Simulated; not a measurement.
A plane-wave DFT run (scalar-relativistic PAW potentials unless the input names others): input and command.

```yaml
crystal:
  lattice:
    - [-2.8715, 2.8715, 5.365]
    - [2.8715, -2.8715, 5.365]
    - [2.8715, 2.8715, -5.365]
  atoms:
    - { symbol: Cd, position: [0.0, 0.0, 0.0] }
    - { symbol: Ga, position: [0.75, 0.25, 0.5] }
    - { symbol: Ga, position: [0.5, 0.5, 0.0] }
    - { symbol: Se, position: [0.3950200658, 0.4204057686, 0.5332309986] }
    - { symbol: Se, position: [0.5795942314, 0.11282523, -0.0253857028] }
    - { symbol: Se, position: [0.88717477, 0.8617890672, 0.4667690014] }
    - { symbol: Se, position: [0.1382109328, 0.6049799342, 1.0253857028] }
basis:
  ecutwfc: "50 eV"
kpoints:
  mp_grid: { grid: [8, 8, 8] }
hamiltonian:
  xc: pbe
scf:
  occupations: { method: gaussian, width: 0.02 }
  max_iter: 50
output:
  forces: true
  eigenvalues: true
  stress: true
```

```bash
dft run input.yaml --threads 2 --pin off --max-ram 5120MiB --backend cpu --events-out ev --progress --plain --runs-dir out
```

Abridged log:
```
Pseudopotentials: kind: paw
Pseudopotential: Cd, paw, valence charge 20, recommended cutoff 420 eV (normal)
Pseudopotential: Ga, paw, valence charge 13, recommended cutoff 420 eV (normal)
Pseudopotential: Se, paw, valence charge 16, recommended cutoff 420 eV (normal)
Functional definition: PBE
Crystal: 7 atoms, lattice volume = 176.949 Å³
Basis set: ecut = 50 eV, 131 PW (Γ), exchange–correlation on 32×32×32 points (8 copies of the dense FFT grid, shifted against one another)
Bands: 66, of which v1, the nominal top of the filled ones, is band 55 counted from 1 (54 counted from 0)
Symmetry: 4 space group operations
Space group: I-4 (ITA 82), of the structure as read, at distance tolerance 5.6e-5 Å
k-points: 78 of 512 (time reversal used)
Initial density: superposition of atomic densities (neutral atoms: chi_scale 0, normalization atom), corrected by the library's trained network
Initial wavefunctions: pseudopotential atomic-orbital guess
Functional: x = pbe(κ = 0.804, μ = 0.21951497), c = pbe(β = 0.06672455)
SCF iter   1: F=—  HF=-34492.805500 eV  |F-HF|=—  |Δ(HF+E_count)|=         —  Δρ=2.08e0  dr2=5.61e3  ethr=1.77e-3  ⟨swp⟩=1.0  Hψ=11097  notcnv=0
SCF iter   2: F=—  HF=-29361.791439 eV  |F-HF|=—  |Δ(HF+E_count)|=    5.13e3  Δρ=1.91e-1  dr2=1.08e2  ethr=1.77e-3  ⟨swp⟩=8.7  Hψ=26935  notcnv=0  defer=450
SCF iter   3: F=—  HF=-29308.518317 eV  |F-HF|=—  |Δ(HF+E_count)|=    5.33e1  Δρ=5.13e-2  dr2=9.90e0  ethr=1.77e-3  ⟨swp⟩=5.3  Hψ=11740  notcnv=0  defer=437
SCF iter   4: F=—  HF=-29302.720112 eV  |F-HF|=—  |Δ(HF+E_count)|=    5.80e0  Δρ=7.80e-3  dr2=2.92e-1  ethr=1.77e-3  ⟨swp⟩=3.5  Hψ=9599  notcnv=0  defer=438
SCF iter   5: F=—  HF=-29302.587003 eV  |F-HF|=—  |Δ(HF+E_count)|=   1.33e-1  Δρ=1.47e-3  dr2=1.00e-2  ethr=2.66e-4  ⟨swp⟩=3.9  Hψ=7832  notcnv=0  defer=438
SCF iter   6: F=—  HF=-29302.583051 eV  |F-HF|=—  |Δ(HF+E_count)|=   3.95e-3  Δρ=3.62e-4  dr2=4.18e-4  ethr=9.12e-6  ⟨swp⟩=2.6  Hψ=7475  notcnv=0  defer=435
SCF iter   7: F=—  HF=-29302.582921 eV  |F-HF|=—  |Δ(HF+E_count)|=   1.30e-4  Δρ=9.45e-5  dr2=4.42e-5  ethr=3.80e-7  ⟨swp⟩=2.2  Hψ=7673  notcnv=0  defer=435
SCF iter   8: F=—  HF=-29302.519861 eV  |F-HF|=—  |Δ(HF+E_count)|=   6.31e-2  Δρ=6.55e-5  dr2=6.54e-6  ethr=4.01e-8  ⟨swp⟩=2.1  Hψ=9383  notcnv=0  defer=435
SCF iter   9: F=—  HF=-29302.519861 eV  |F-HF|=—  |Δ(HF+E_count)|=   3.44e-8  Δρ=9.41e-6  dr2=3.50e-7  ethr=5.94e-9  ⟨swp⟩=1.7  Hψ=6089  notcnv=0  defer=357
automatic band count: iteration 9 solves 65 bands in place of 66: the levels show a gap, and the empty bands left out lie too high to hold charge; the band table lists the bands solved (type scf.n_extra_bands for more)
SCF iter  10: F=-29302.519861 eV  HF=-29302.519861 eV  |F-HF|=3.15e-8  |Δ(HF+E_count)|=   7.35e-8  Δρ=4.08e-6  dr2=5.17e-8  ethr=9.09e-11  ⟨swp⟩=13.8  Hψ=21215  notcnv=0
SCF 1 converged in 10 iterations: F = -29302.519861 eV  dr2 = 5.17e-8
SCF converged after 10 iterations
Free energy (F): -29302.519861 eV
Harris-Foulkes:  -29302.519861 eV  (|F-HF|=3.15e-8)
Internal energy: -29302.519257 eV  (E = F + TS)
E sigma→0 (E₀):  -29302.519559 eV
Entropy (-TS):   -0.000605 eV (-0.086 meV/atom)
Fermi energy:    9.865280 eV
--- Forces (eV/Å), atoms counted from 1 ---
  atom   1  Cd     0.00000000     0.00000000     0.00000000
  atom   2  Ga     0.00000000     0.00000000     0.00000000
  atom   3  Ga     0.00000000     0.00000000     0.00000000
  atom   4  Se     0.53253675    19.81213090    15.83977164
  atom   5  Se    19.81213090    -0.53253675   -15.83977164
  atom   6  Se    -0.53253675   -19.81213090    15.83977164
  atom   7  Se   -19.81213090     0.53253675   -15.83977164
--- Stress (GPa, compression-positive) ---
    -1057.090746       0.000000       0.000000
        0.000000   -1057.090746       0.000000
        0.000000       0.000000   -1420.914735
  P = ⅓ Tr σ = -1178.3654 GPa (-11783.654 kbar)
```

Task: What is wrong with this input?

Result: The fault is a cutoff far too low (basis.ecutwfc: 420 → "50 eV", the first being the value of the sound run). Setting it back cures it. The log, from which this was withheld above, says: «Warning: basis.ecutwfc = 50 eV is below the records' recommended 420 eV, and the density's cutoff is lower with it unless basis.ecutrho_ratio is high enough to keep the records' density cutoff: compare with a run at a higher cutoff» The run converged all the same, with an energy at zero smearing 1199.8 eV/atom above the reference's, pressure -1178.37 GPa, largest force 25.371 eV/Å, no gap on the mesh, so convergence alone doesn't show that an input is right. A reference run on usual settings, whose relaxation ended at this geometry, converged, and the end of its own relaxation has pressure 2.43 GPa, largest force 0.001 eV/Å, gap on the mesh 1.44 eV (its cell was held, or driven to that pressure on purpose).

It took 7.9 s on 2 threads of Arm Neoverse V1, with other jobs on the host, peak memory 0.39 GiB.